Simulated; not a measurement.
# BaSrO₂: energy over the lattice constants a and c, part 2 of 4

Aim: map the energy of BaSrO2 (R-3m, No. 166; 4 atoms in the cell) over two coordinates, and find its wells, ridges and stiffness.

DFT PBEsol, scalar-relativistic, plane waves, PAW. The steps go on from the part before.

### Step 3. The relaxation

Contents of input.yaml:

```yaml
crystal:
  lattice:
    - [1.9105812687, 1.1030746098, 6.2569878754]
    - [-1.9105812687, 1.1030746098, 6.2569878754]
    - [0.0, -2.2061492196, 6.2569878754]
  atoms:
    - { symbol: Ba, position: [0.0, 0.0, 0.0] }
    - { symbol: Sr, position: [0.5, 0.5, 0.5] }
    - { symbol: O, position: [0.755501, 0.755501, 0.755501] }
    - { symbol: O, position: [0.244499, 0.244499, 0.244499] }
basis:
  ecutwfc: 520.0
kpoints:
  mp_grid: { grid: [9, 9, 9] }
hamiltonian:
  xc: pbesol
scf:
  occupations: { method: gaussian, width: 0.02 }
output:
  forces: true
  stress: true
  eigenvalues: true
  write_density: true
  write_potential: true
  elf: true
  volumetric_format: npy
relax:
  adjacent_minimum: "off"
  f_tol: 0.005
  max_steps: 80
  cell: { stress_tol: 0.05 }
```

On the command line:

```sh
dft run input.yaml --threads 1 --pin off --max-ram 2048MiB --backend cpu --events-out ev --progress --plain --runs-dir out
```

Standard output:

```text
Warning: RAYON_NUM_THREADS=1 ignored (pool sized by the plan → 1); use --threads N
basis.fft_grid_basis auto: the FFT boxes are laid along the combinations [[1, -1, 0], [0, 1, 0], [0, -1, 1]] of the cell's own vectors, 3.821, 6.635 and 3.821 Å long. The dense box has 30×50×30 points. Along the cell's own vectors, as sized, it would have 50×50×50, 2.78 times as many. Of the 12 symmetry operations that the crystal satisfies within crystal.symmetry.tolerance (time reversal apart; of a slab, those that keep its plane) the dense box along the cell's own vectors carries 12, and the one as laid loses 8 of those. basis.fft_grid_basis: typed keeps the cell's own vectors: state it where this run's energies or levels are differenced outside the engine with another run's, or held beside a run that keeps those vectors. Those combinations have planes normal to reciprocal vector 3, as the cell's own vectors have. Each planar average written beside output.write_density, output.write_potential has a row for each plane of the box: 30. The volumetric files lie along those combinations, not along the cell's own vectors: a cube or XSF file states them, and fields.json those of NumPy files.
Engine: dft, aarch64-unknown-linux-gnu
Pseudopotentials: kind: paw
Pseudopotential: Ba, paw, valence charge 10, recommended cutoff 420 eV (normal), Ba.paw
Pseudopotential: Sr, paw, valence charge 10, recommended cutoff 420 eV (normal), Sr.paw
Pseudopotential: O, paw, valence charge 6, recommended cutoff 420 eV (normal), O.paw
Functional definition: PBEsol
  exchange = pbesol_x
  correlation = pbesol_c
Crystal: 4 atoms, lattice volume = 79.120 Å³
Basis set: ecut = 520 eV, 2135 PW (Γ), FFT grids on a1−a2, a2, −a2+a3, exchange–correlation on 60×100×60 points (8 copies of the dense FFT grid, shifted against one another)
Bands: 20, of which v1, the nominal top of the filled ones, is band 16 counted from 1 (15 counted from 0)
Symmetry: 12 space group operations
Space group: R-3m (ITA 166), of the structure as read, at distance tolerance 4.3e-5 Å
k-points: 85 of 729
Non-local potential: Ba, projectors of the file, l = 0: 3, l = 1: 2, l = 2: 2, l = 3: 2
Non-local potential: Sr, projectors of the file, l = 0: 3, l = 1: 2, l = 2: 2
Non-local potential: O, projectors of the file, l = 0: 2, l = 1: 2, l = 2: 1
PAW form: soft (Blöchl's): semilocal exchange-correlation on the pseudo side does not see the compensation charge
PAW frozen core: Ba, regenerated for the run's functional, and the local potential with it (the file was generated under x = pbe(κ = 0.804, μ = 0.2195149727645171), c = pbe(β = 0.06672455060314922))
PAW frozen core: Sr, regenerated for the run's functional, and the local potential with it (the file was generated under x = pbe(κ = 0.804, μ = 0.2195149727645171), c = pbe(β = 0.06672455060314922))
PAW frozen core: O, regenerated for the run's functional, and the local potential with it (the file was generated under x = pbe(κ = 0.804, μ = 0.2195149727645171), c = pbe(β = 0.06672455060314922))
PAW one-centre angular grid: Ba, 194 points (default); XC on 64 Gauss nodes
PAW one-centre angular grid: Sr, 110 points (default); XC on 64 Gauss nodes
PAW one-centre angular grid: O, 110 points (default); XC on 64 Gauss nodes
Initial density: superposition of atomic densities (neutral atoms: chi_scale 0, normalization atom), corrected by the library's trained network
Initial wavefunctions: pseudopotential atomic-orbital guess
Functional: x = pbesol(κ = 0.804, μ = 0.12345679012345678), c = pbesol(β = 0.046)
SCF iter   1: F=—  HF=-10482.106854 eV  |F-HF|=—  |Δ(HF+E_count)|=         —  Δρ=1.41e-2  dr2=1.59e-1  ethr=1.77e-3  ⟨swp⟩=9.0  Hψ=11087  notcnv=0
preconditioner: auto → Resta (q_TF=auto, 2.346 Å⁻¹)  ε∞=3.9  [insulator: Δε(μ)=2.411 eV  Ē_g=13.053 eV  σ=0.020 eV  W_gap=1.00  n_scr=22 (ndim 8)  ℏωp=22.1 eV  f_vac=0.000  D(μ)=0.00/eV (n_scr^D=0)  ε∞_Penn≈3.9]
SCF iter   2: F=—  HF=-10482.079420 eV  |F-HF|=—  |Δ(HF+E_count)|=   2.74e-2  Δρ=7.25e-3  dr2=2.95e-2  ethr=4.98e-4  ⟨swp⟩=2.9  Hψ=3487  notcnv=0
SCF iter   3: F=—  HF=-10482.073167 eV  |F-HF|=—  |Δ(HF+E_count)|=   6.25e-3  Δρ=1.09e-3  dr2=7.85e-4  ethr=9.21e-5  ⟨swp⟩=2.6  Hψ=2713  notcnv=0
SCF iter   4: F=—  HF=-10482.073178 eV  |F-HF|=—  |Δ(HF+E_count)|=   1.18e-5  Δρ=2.42e-4  dr2=2.29e-5  ethr=2.45e-6  ⟨swp⟩=2.6  Hψ=3100  notcnv=0
SCF iter   5: F=—  HF=-10482.073179 eV  |F-HF|=—  |Δ(HF+E_count)|=   1.03e-6  Δρ=6.39e-5  dr2=2.53e-6  ethr=7.17e-8  ⟨swp⟩=2.0  Hψ=2361  notcnv=0
SCF iter   6: F=-10482.073182 eV  HF=-10482.073182 eV  |F-HF|=7.24e-8  |Δ(HF+E_count)|=   2.47e-6  Δρ=1.13e-5  dr2=7.23e-8  ethr=3.13e-10  ⟨swp⟩=9.4  Hψ=15170  notcnv=0
SCF 1 converged in 6 iterations: F = -10482.073182 eV  dr2 = 7.23e-8
relax step   1: F+E_penalty+E_count = -10482.07318190 eV  Δ(F+E_penalty+E_count) = +0.000e0 eV  max|allowed force component| = 1.441e-1 eV/Å  Δτ_max = 0.0000 Å  P = -4.316 GPa  Ω = 79.120 Å³  (6 SCF iters, dr2 threshold 1.00e-7 eV, accepted)
Crystal: 4 atoms, lattice volume = 68.291 Å³
Basis set: ecut = 520 eV, 1853 PW (Γ), FFT grids on a1−a2, a2, −a2+a3, exchange–correlation on 60×100×60 points (8 copies of the dense FFT grid, shifted against one another)
Initial density: handed on by an earlier stage of this run
Initial wavefunctions: those handed on with the density
iter 1 solved again at ethr=1.30e-4 eV; its pass at ethr=3.10e-3 eV (dr2=4.16e-2 eV) is discarded
SCF iter   1: F=—  HF=-10481.853279 eV  |F-HF|=—  |Δ(HF+E_count)|=         —  Δρ=8.73e-3  dr2=4.14e-2  ethr=1.30e-4  ⟨swp⟩=1.6  Hψ=13103  notcnv=0
preconditioner: auto → none  [insulator: Δε(μ)=2.268 eV  Ē_g=13.527 eV  σ=0.020 eV  W_gap=1.00  n_scr=16 (ndim 8)  ℏωp=23.8 eV  f_vac=0.000  D(μ)=0.00/eV (n_scr^D=0)  ε∞_Penn≈4.1]
SCF iter   2: F=—  HF=-10481.846198 eV  |F-HF|=—  |Δ(HF+E_count)|=   7.08e-3  Δρ=3.73e-3  dr2=4.55e-3  ethr=1.29e-4  ⟨swp⟩=3.7  Hψ=3101  notcnv=0
SCF iter   3: F=—  HF=-10481.846882 eV  |F-HF|=—  |Δ(HF+E_count)|=   6.83e-4  Δρ=1.54e-3  dr2=8.43e-4  ethr=1.42e-5  ⟨swp⟩=2.9  Hψ=2704  notcnv=0  defer=1
SCF iter   4: F=—  HF=-10481.847262 eV  |F-HF|=—  |Δ(HF+E_count)|=   3.80e-4  Δρ=3.52e-4  dr2=3.12e-5  ethr=2.63e-6  ⟨swp⟩=2.1  Hψ=2553  notcnv=0
SCF iter   5: F=—  HF=-10481.847289 eV  |F-HF|=—  |Δ(HF+E_count)|=   2.70e-5  Δρ=2.48e-5  dr2=2.96e-7  ethr=9.75e-8  ⟨swp⟩=2.4  Hψ=2758  notcnv=0
SCF iter   6: F=-10481.847289 eV  HF=-10481.847289 eV  |F-HF|=5.01e-9  |Δ(HF+E_count)|=   2.03e-7  Δρ=5.30e-6  dr2=7.18e-9  ethr=9.24e-10  ⟨swp⟩=9.2  Hψ=14618  notcnv=0
the search or the solves at the SCF's close seem to have found levels that the self-consistency loop had missed (the run counts 1). By its estimate they hold under 1e-12 electrons; where the run keeps them, the occupations were computed again with them
SCF 2 converged in 6 iterations: F = -10481.847289 eV  dr2 = 7.18e-9
relax step   2: F+E_penalty+E_count = -10481.84728923 eV  Δ(F+E_penalty+E_count) = +2.259e-1 eV  max|allowed force component| = 1.183e0 eV/Å  Δτ_max = 0.1023 Å  P = +10.471 GPa  Ω = 68.291 Å³  energy of the carried Pulay correction = +1.264e-4 eV  (6 SCF iters, dr2 threshold 4.00e-7 eV, rejected (line search))
Crystal: 4 atoms, lattice volume = 75.106 Å³
Basis set: ecut = 520 eV, 1973 PW (Γ), FFT grids on a1−a2, a2, −a2+a3, exchange–correlation on 60×100×60 points (8 copies of the dense FFT grid, shifted against one another)
iter 1 solved again at ethr=1.40e-4 eV; its pass at ethr=3.10e-3 eV (dr2=4.49e-2 eV) is discarded
SCF iter   1: F=—  HF=-10482.143641 eV  |F-HF|=—  |Δ(HF+E_count)|=         —  Δρ=9.10e-3  dr2=4.60e-2  ethr=1.40e-4  ⟨swp⟩=1.5  Hψ=11803  notcnv=0
preconditioner: auto → Resta (q_TF=auto, 2.367 Å⁻¹)  ε∞=3.9  [insulator: Δε(μ)=2.593 eV  Ē_g=13.302 eV  σ=0.020 eV  W_gap=1.00  n_scr=22 (ndim 8)  ℏωp=22.7 eV  f_vac=0.001  D(μ)=0.00/eV (n_scr^D=0)  ε∞_Penn≈3.9]
SCF iter   2: F=—  HF=-10482.135731 eV  |F-HF|=—  |Δ(HF+E_count)|=   7.91e-3  Δρ=4.24e-3  dr2=1.29e-2  ethr=1.40e-4  ⟨swp⟩=3.4  Hψ=2907  notcnv=0
SCF iter   3: F=—  HF=-10482.135026 eV  |F-HF|=—  |Δ(HF+E_count)|=   7.05e-4  Δρ=2.83e-3  dr2=5.23e-3  ethr=4.04e-5  ⟨swp⟩=3.2  Hψ=2977  notcnv=0
SCF iter   4: F=—  HF=-10482.134140 eV  |F-HF|=—  |Δ(HF+E_count)|=   8.86e-4  Δρ=6.83e-4  dr2=1.99e-4  ethr=1.64e-5  ⟨swp⟩=2.2  Hψ=2554  notcnv=0
SCF iter   5: F=—  HF=-10482.134220 eV  |F-HF|=—  |Δ(HF+E_count)|=   8.05e-5  Δρ=9.53e-5  dr2=6.90e-6  ethr=6.23e-7  ⟨swp⟩=2.6  Hψ=2856  notcnv=0
SCF iter   6: F=—  HF=-10482.134222 eV  |F-HF|=—  |Δ(HF+E_count)|=   2.29e-6  Δρ=1.90e-5  dr2=2.26e-7  ethr=2.16e-8  ⟨swp⟩=2.8  Hψ=2856  notcnv=0
SCF iter   7: F=—  HF=-10482.134223 eV  |F-HF|=—  |Δ(HF+E_count)|=   6.85e-7  Δρ=3.03e-6  dr2=7.09e-9  ethr=7.07e-10  ⟨swp⟩=2.2  Hψ=2850  notcnv=0
SCF iter   8: F=—  HF=-10482.134223 eV  |F-HF|=—  |Δ(HF+E_count)|=   4.55e-9  Δρ=7.21e-7  dr2=2.96e-10  ethr=2.22e-11  ⟨swp⟩=2.0  Hψ=3058  notcnv=0
SCF iter   9: F=-10482.134223 eV  HF=-10482.134223 eV  |F-HF|=3.64e-12  |Δ(HF+E_count)|=  9.46e-11  Δρ=1.62e-7  dr2=1.78e-11  ethr=1.00e-12  ⟨swp⟩=7.8  Hψ=10210  notcnv=0
SCF 3 converged in 9 iterations: F = -10482.134223 eV  dr2 = 1.78e-11
relax step   3: F+E_penalty+E_count = -10482.13422313 eV  Δ(F+E_penalty+E_count) = -6.104e-2 eV  max|allowed force component| = 1.506e-1 eV/Å  Δτ_max = 0.0063 Å  P = -0.517 GPa  Ω = 75.106 Å³  energy of the carried Pulay correction = +4.478e-5 eV  (9 SCF iters, accepted)
Crystal: 4 atoms, lattice volume = 74.643 Å³
Basis set: ecut = 520 eV, 1961 PW (Γ), FFT grids on a1−a2, a2, −a2+a3, exchange–correlation on 60×100×60 points (8 copies of the dense FFT grid, shifted against one another)
iter 1 solved again at ethr=3.73e-6 eV; its pass at ethr=3.10e-3 eV (dr2=1.19e-3 eV) is discarded
SCF iter   1: F=—  HF=-10482.137511 eV  |F-HF|=—  |Δ(HF+E_count)|=         —  Δρ=1.64e-3  dr2=1.17e-3  ethr=3.73e-6  ⟨swp⟩=2.2  Hψ=12585  notcnv=0
preconditioner: auto → Resta (q_TF=auto, 2.369 Å⁻¹)  ε∞=3.9  [insulator: Δε(μ)=2.574 eV  Ē_g=13.290 eV  σ=0.020 eV  W_gap=1.00  n_scr=22 (ndim 8)  ℏωp=22.7 eV  f_vac=0.000  D(μ)=0.00/eV (n_scr^D=0)  ε∞_Penn≈3.9]
SCF iter   2: F=—  HF=-10482.137236 eV  |F-HF|=—  |Δ(HF+E_count)|=   2.74e-4  Δρ=7.68e-4  dr2=2.89e-4  ethr=3.67e-6  ⟨swp⟩=2.3  Hψ=2695  notcnv=0
SCF iter   3: F=—  HF=-10482.137185 eV  |F-HF|=—  |Δ(HF+E_count)|=   5.18e-5  Δρ=2.93e-4  dr2=5.43e-5  ethr=9.04e-7  ⟨swp⟩=2.0  Hψ=2556  notcnv=0
SCF iter   4: F=—  HF=-10482.137175 eV  |F-HF|=—  |Δ(HF+E_count)|=   9.27e-6  Δρ=9.69e-5  dr2=5.95e-6  ethr=1.70e-7  ⟨swp⟩=2.0  Hψ=2436  notcnv=0
SCF iter   5: F=—  HF=-10482.137175 eV  |F-HF|=—  |Δ(HF+E_count)|=   2.78e-7  Δρ=2.51e-5  dr2=4.09e-7  ethr=1.86e-8  ⟨swp⟩=2.0  Hψ=2189  notcnv=0
SCF iter   6: F=-10482.137175 eV  HF=-10482.137175 eV  |F-HF|=2.86e-9  |Δ(HF+E_count)|=   1.11e-7  Δρ=2.68e-6  dr2=4.84e-9  ethr=1.25e-9  ⟨swp⟩=11.7  Hψ=14240  notcnv=0
SCF 4 converged in 6 iterations: F = -10482.137175 eV  dr2 = 4.84e-9
relax step   4: F+E_penalty+E_count = -10482.13717513 eV  Δ(F+E_penalty+E_count) = -2.952e-3 eV  max|allowed force component| = 2.637e-2 eV/Å  Δτ_max = 0.0182 Å  P = +0.078 GPa  Ω = 74.643 Å³  energy of the carried Pulay correction = +5.010e-5 eV  (6 SCF iters, dr2 threshold 4.00e-7 eV, accepted)
Crystal: 4 atoms, lattice volume = 74.712 Å³
iter 1 solved again at ethr=2.20e-7 eV; its pass at ethr=3.10e-3 eV (dr2=7.05e-5 eV) is discarded
SCF iter   1: F=—  HF=-10482.137453 eV  |F-HF|=—  |Δ(HF+E_count)|=         —  Δρ=2.77e-4  dr2=3.38e-5  ethr=2.20e-7  ⟨swp⟩=3.0  Hψ=12352  notcnv=0
preconditioner: auto → Resta (q_TF=auto, 2.369 Å⁻¹)  ε∞=3.9  [insulator: Δε(μ)=2.581 eV  Ē_g=13.292 eV  σ=0.020 eV  W_gap=1.00  n_scr=22 (ndim 8)  ℏωp=22.7 eV  f_vac=0.000  D(μ)=0.00/eV (n_scr^D=0)  ε∞_Penn≈3.9]
SCF iter   2: F=—  HF=-10482.137451 eV  |F-HF|=—  |Δ(HF+E_count)|=   2.57e-6  Δρ=1.43e-4  dr2=9.67e-6  ethr=1.06e-7  ⟨swp⟩=1.9  Hψ=2662  notcnv=0
SCF iter   3: F=—  HF=-10482.137451 eV  |F-HF|=—  |Δ(HF+E_count)|=   4.71e-7  Δρ=4.26e-5  dr2=1.14e-6  ethr=3.02e-8  ⟨swp⟩=2.5  Hψ=2834  notcnv=0
SCF iter   4: F=—  HF=-10482.137451 eV  |F-HF|=—  |Δ(HF+E_count)|=   1.19e-7  Δρ=1.65e-5  dr2=1.68e-7  ethr=3.57e-9  ⟨swp⟩=2.0  Hψ=2436  notcnv=0
SCF iter   5: F=-10482.137451 eV  HF=-10482.137451 eV  |F-HF|=7.71e-10  |Δ(HF+E_count)|=   1.01e-8  Δρ=4.52e-6  dr2=1.45e-8  ethr=2.81e-10  ⟨swp⟩=9.4  Hψ=11824  notcnv=0
SCF 5 converged in 5 iterations: F = -10482.137451 eV  dr2 = 1.45e-8
relax step   5: F+E_penalty+E_count = -10482.13745114 eV  Δ(F+E_penalty+E_count) = -2.760e-4 eV  max|allowed force component| = 4.174e-3 eV/Å  Δτ_max = 0.0022 Å  P = -0.004 GPa  Ω = 74.712 Å³  energy of the carried Pulay correction = +4.931e-5 eV  (5 SCF iters, dr2 threshold 8.99e-8 eV, accepted)
Initial wavefunctions: pseudopotential atomic-orbital guess (no wavefunctions were taken with the density)
iter 1 solved again at ethr=1.55e-6 eV; its pass at ethr=3.10e-3 eV (dr2=4.97e-4 eV) is discarded
SCF iter   1: F=—  HF=-10482.137375 eV  |F-HF|=—  |Δ(HF+E_count)|=         —  Δρ=2.50e-5  dr2=6.07e-8  ethr=1.55e-6  ⟨swp⟩=3.1  Hψ=15470  notcnv=0
eigensolver tolerance schedule: the retry pair's looser diagonalisation over-reported the residual by 8173.21 of it (diagonalisation noise at an unbounded share of the residual, at the tolerance the schedule requests for it); recorded, not acted on — ethr = c·dr2/N_el stays at c = 1.0e-1
preconditioner: auto → Resta (q_TF=auto, 2.369 Å⁻¹)  ε∞=3.9  [insulator: Δε(μ)=2.580 eV  Ē_g=13.291 eV  σ=0.020 eV  W_gap=1.00  n_scr=22 (ndim 8)  ℏωp=22.7 eV  f_vac=0.000  D(μ)=0.00/eV (n_scr^D=0)  ε∞_Penn≈3.9]
SCF iter   2: F=—  HF=-10482.137375 eV  |F-HF|=—  |Δ(HF+E_count)|=   3.03e-7  Δρ=1.33e-5  dr2=1.74e-8  ethr=1.90e-10  ⟨swp⟩=3.4  Hψ=4475  notcnv=0
SCF iter   3: F=—  HF=-10482.137376 eV  |F-HF|=—  |Δ(HF+E_count)|=   3.52e-8  Δρ=5.35e-6  dr2=1.42e-8  ethr=5.43e-11  ⟨swp⟩=2.0  Hψ=2890  notcnv=0
SCF iter   4: F=—  HF=-10482.137376 eV  |F-HF|=—  |Δ(HF+E_count)|=  3.46e-11  Δρ=6.09e-7  dr2=2.78e-10  ethr=4.43e-11  ⟨swp⟩=2.0  Hψ=2198  notcnv=0
SCF iter   5: F=—  HF=-10482.137376 eV  |F-HF|=—  |Δ(HF+E_count)|=  1.20e-10  Δρ=2.51e-7  dr2=5.62e-11  ethr=1.00e-12  ⟨swp⟩=2.2  Hψ=2358  notcnv=0
SCF iter   6: F=-10482.137376 eV  HF=-10482.137376 eV  |F-HF|=3.64e-12  |Δ(HF+E_count)|=  4.37e-11  Δρ=7.71e-8  dr2=2.99e-12  ethr=1.00e-12  ⟨swp⟩=6.0  Hψ=8603  notcnv=0
SCF 6 converged in 6 iterations: F = -10482.137376 eV  dr2 = 2.99e-12
relax step   6: F+E_penalty+E_count = -10482.13737551 eV  Δ(F+E_penalty+E_count) = +7.563e-5 eV  max|allowed force component| = 4.194e-3 eV/Å  Δτ_max = 0.0000 Å  P = -0.001 GPa  Ω = 74.712 Å³  stress off target by 2.87e-2 GPa  SCF on the basis re-selected at this cell (its energy is not comparable with the rows above)  (6 SCF iters)
basis re-selected at this cell: Δ(F+E_penalty+E_count) = +7.563e-5 eV, ΔP = +0.002 GPa vs the last step (what re-selecting the basis moved, of the pressure what is left beyond the Pulay correction that the steps carried, after the strain that the cell walked since its last selection, with what the two solves' SCF thresholds leave and, on support functions, any second-order correction that the steps lacked; it is no measure of the basis error at this ecutwfc). This SCF's stress stands 2.87e-2 GPa from its target on what of the cell is left free (relax.cell.stress_tol is 5.00e-2 GPa) and its largest allowed force component is 4.19e-3 eV/Å (relax.f_tol is 5.00e-3 eV/Å): within both
SCF converged after 6 iterations
Free energy (F): -10482.137376 eV
Harris-Foulkes:  -10482.137376 eV  (|F-HF|=3.64e-12)
Internal energy: -10482.137376 eV  (E = F + TS)
E sigma→0 (E₀):  -10482.137376 eV
Fermi energy:    9.528457 eV
--- Per-component energies (eV) ---
  E_band       = -67.136084
  E_kinetic    = 766.416533
  E_local      = -1418.016304  (includes V_loc(G=0)·N_el)
  E_nonlocal   = 358.927853
  E_hartree    = 431.839166
  E_xc         = -488.037345
  E_vxc        = -489.123799  (∫ρ·V_xc dr)
  E_paw        = -8088.901839  (= ΣΔE_a)
  E_vpaw       = -149.020141  (= ΣTr[D̂ρ^β])
  E_aug_tail   = 0.001477  (compensation charges beyond the density's cutoff)
  E_ewald      = -2044.723273
  E_core_change = 0.356356  (= ΣΔE_core)
  E_smearing   = -0.000000  (= −TS)
  E_closure    = -0.000000  (closes the sum)
  Σ components = -10482.137376   (vs F -10482.137376, Δ=0.00e0)
--- Forces (eV/Å), atoms counted from 1 ---
  atom   1  Ba     0.00000000     0.00000000    -0.00000000
  atom   2  Sr     0.00000000     0.00000000     0.00000000
  atom   3  O      0.00000000    -0.00000000     0.00419368
  atom   4  O      0.00000000     0.00000000    -0.00419368
  max |Σ_I F_I| component: 8.67e-19 eV/Å
--- Stress (GPa, compression-positive) ---
       -0.016250       0.000000       0.000000
        0.000000      -0.016250      -0.000000
        0.000000      -0.000000       0.028693
  P = ⅓ Tr σ = -0.0013 GPa (-0.013 kbar)
--- Band table (eV; the first three rows and the last of 85) ---
  k-point 0: bands = ["-23.9863", "-16.9836", "-7.8398", "-6.5687", "-5.8018", "-5.8018", "-5.1623", "-1.5286", "-1.4449", "-1.4449", "6.2729", "7.0331", "7.0331", "8.1263", "8.1263", "8.1522", "12.1154", "13.2785", "13.7802", "13.7802"]
  k-point 1: bands = ["-23.9787", "-16.9534", "-7.7640", "-6.7850", "-5.8200", "-5.6811", "-5.2200", "-1.6248", "-1.5612", "-1.4998", "6.4788", "7.1014", "7.2331", "7.7300", "8.0702", "8.0705", "12.6033", "13.2574", "13.5911", "14.0951"]
  k-point 2: bands = ["-23.9593", "-16.8752", "-7.5793", "-7.1307", "-5.8656", "-5.6284", "-5.3277", "-1.9605", "-1.6956", "-1.6343", "6.7401", "7.1683", "7.2591", "7.7614", "7.8895", "7.9446", "12.6215", "13.5912", "13.9445", "14.4613"]
  k-point 84: bands = ["-23.9783", "-16.9579", "-7.4483", "-7.1559", "-5.8202", "-5.7331", "-5.1173", "-1.6214", "-1.5544", "-1.5001", "6.7278", "7.0829", "7.3151", "7.6780", "7.7896", "7.8798", "12.7350", "13.2049", "14.2249", "14.4582"]
--- Relaxed structure (5 steps of the walk, 4 accepted, 1 SCFs on fresh bases) ---
  F+E_penalty+E_count = -10482.13737551 eV   max|allowed force component| = 4.194e-3 eV/Å   (the final SCF, on the basis selected at the relaxed cell)
  cell:  # Å, volume = 74.7117 Å³
    - [1.8725021954820245, 1.0810896466197124, 6.151110554439483]
    - [-1.8725021954820245, 1.0810896466197124, 6.151110554439483]
    - [1.4832019430465435e-32, -2.1621792932394235, 6.151110554439483]
  atoms:
    - { symbol: Ba, position: [4.6207629787197903e-20, 4.620762978719772e-20, 4.620762978719778e-20] }
    - { symbol: Sr, position: [0.4999999999999999, 0.4999999999999999, 0.49999999999999994] }
    - { symbol: O, position: [0.7549841355307555, 0.7549841355307555, 0.7549841355307556] }
    - { symbol: O, position: [0.24501586446924414, 0.24501586446924414, 0.2450158644692442] }
```

It took 88 s on 1 thread of Arm Neoverse V1, shared host; peak memory 0.48 GiB.

The steps of the relaxation:

| step | energy from step 1 (eV/cell) | largest force component (eV/Å) | pressure (GPa) | volume (Å³) |
| --- | --- | --- | --- | --- |
| 1 | 0.0000 | 0.1441 | -4.32 | 79.12 |
| 2 | 0.2259 | 1.1832 | 10.47 | 68.29 |
| 3 | -0.0610 | 0.1506 | -0.52 | 75.11 |
| 4 | -0.0640 | 0.0264 | 0.08 | 74.64 |
| 5 | -0.0643 | 0.0042 | 0.00 | 74.71 |
| 6 | -0.0642 | 0.0042 | 0.00 | 74.71 |

Step 1 is the start. Step 6 repeats the geometry before it on a plane-wave basis chosen anew for that cell, so its energy need not be comparable with the rows above. Step 2 was tried and not accepted.

Lengths and angles in the start's conventional setting:

|  | before | after | change |
| --- | --- | --- | --- |
| a (Å) | 3.821 | 3.745 | -2.0 % |
| b (Å) | 3.821 | 3.745 | -2.0 % |
| c (Å) | 18.771 | 18.453 | -1.7 % |
| volume (Å³/atom) | 19.78 | 18.68 | -5.6 % |
| shortest distance (Å) | 2.646 | 2.601 | -1.7 % |
| space group (0.01 Å) | R-3m | R-3m | same |

The run keeps the 12 symmetry operations of the start, so it could not have lowered the symmetry.

The maps below are laid out on this run's own conventional cell (a, b, c = 3.745, 3.745, 18.453 Å).

Density in a lattice plane of the grid's cell (edges 3.75 and 18.45 Å, at 0.000 of the third edge), which holds Ba and Sr and O.

Values in e/Å³, 12 rows by 6 columns:
```
0.10 0.08 0.14 0.24 0.14 0.08
0.08 0.07 0.17 0.37 0.17 0.07
7.08 1.59 0.14 0.05 0.14 1.59
0.06 0.08 0.30 0.58 0.30 0.08
0.05 0.06 0.14 0.24 0.14 0.06
1.11 2.27 0.17 0.05 0.17 2.27
0.05 0.06 0.14 0.24 0.14 0.06
0.06 0.08 0.30 0.58 0.30 0.08
7.08 1.59 0.14 0.05 0.14 1.59
0.08 0.07 0.17 0.37 0.17 0.07
0.10 0.08 0.14 0.24 0.14 0.08
0.19 1.41 0.30 0.06 0.30 1.41
```
Columns run along the first of these edges and rows up along the second, over one cell in 6 and 12 even steps from the bottom left corner. Atoms in the plane (fractional): Ba at (0.00, 0.00), Sr at (0.00, 0.50), O at (0.00, 0.75), O at (1.00, 0.25).

ELF in the same plane.

Ten even steps from ' ' (0.00) to '@' (0.87):
```
@@%%..--..%%
    --==--  
    ..--..  
%%**  ::  **
--@@--  --@@
##--::##::--
    ++##++  
    ..::..  
@@==..++..==
  @@::  ::@@
@@==..++..==
    ..::..  
    ++##++  
##--::##::--
--@@--  --@@
%%**  ::  **
    ..--..  
    --==--  
@@%%..--..%%
  %%**  **%%
```
Columns run along the first of these edges and rows up along the second, over one cell in 6 and 20 even steps from the bottom left corner. Atoms in the plane (fractional): Ba at (0.00, 0.00), Sr at (0.00, 0.50), O at (0.00, 0.75), O at (1.00, 0.25).

Both are smooth fields of the valence electrons: close to the nuclei they are not physical.

Outside the cores ELF peaks at 0.83 in the shell around O, 0.6 Å from O.

(Part 2 of 4 ends here.)
